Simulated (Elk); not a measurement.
# CeO2 under changes of volume

One of the cells (13.175 Å³/atom); the others are scaled copies at fixed shape and fractional positions:

```
Ce O
1.0
     0.00000    2.70365    2.70365
     2.70365    0.00000    2.70365
     2.70365    2.70365    0.00000
Ce O
1 2
Direct
  0.00000 0.00000 0.00000
  0.75000 0.75000 0.75000
  0.25000 0.25000 0.25000
```

```yaml
Program: Elk 11.2.3 (patched build)
Functional: PBEsol
Potentials_or_basis: APW+lo converged
rgkmax: 10
k_mesh: 9 × 9 × 9
Occupations: fermi-dirac, width 0.05 eV
Spin: collinear spin, ferromagnetic start
Seed_fields_in_the_spheres: "[1.0, 0.0, 0.0] a.u."
```

```csv
volume (Å³/atom),energy over the lowest point (meV/atom),gap on the mesh (eV)
12.385,25.92,2.25
12.648,9.86,2.19
12.912,1.48,2.13
13.175,0.00,2.07
13.439,4.68,2.01
13.702,14.91,1.95
13.966,?,?
```

Question: What does the run at 13.966 Å³/atom give?

Answer: Energy over the lowest point 30.11 meV/atom; gap on the mesh 1.89 eV.

Worked out: A Birch-Murnaghan fit of order 3 (a polynomial in V^(-2/3)) to the other rows has its minimum at 13.10 Å³/atom with B0 = V·E''(V) = 192 GPa and B' = 4.4. It gives 30.13 meV/atom at 13.966 Å³/atom, against the run's 30.11. A straight line through the other rows of the gap, of slope -2.97 eV per unit of ln V, extrapolates to 1.90 eV, against the run's 1.89.

Energies are extrapolated to zero smearing.

Caveats: no other magnetic states were tried; the magnetic or orbital state may not be the lowest; spin-orbit coupling is left out, which moves the levels of the heavy elements; an odd mesh through Γ misses points on the zone boundary, where band edges often lie; without U or exact exchange the f levels are misplaced, which can shift volumes; some core charge leaks from the spheres.

Run times: 7 timed runs behind this (PBEsol equation of state; inputs of 3 atoms) took 3.7 to 4.4 min of wall time each (median 4 min), on 4 threads of Intel Xeon Platinum 8488C (Sapphire Rapids). Launch command: `OMP_NUM_THREADS=4 elk`. The hosts were shared with other jobs.
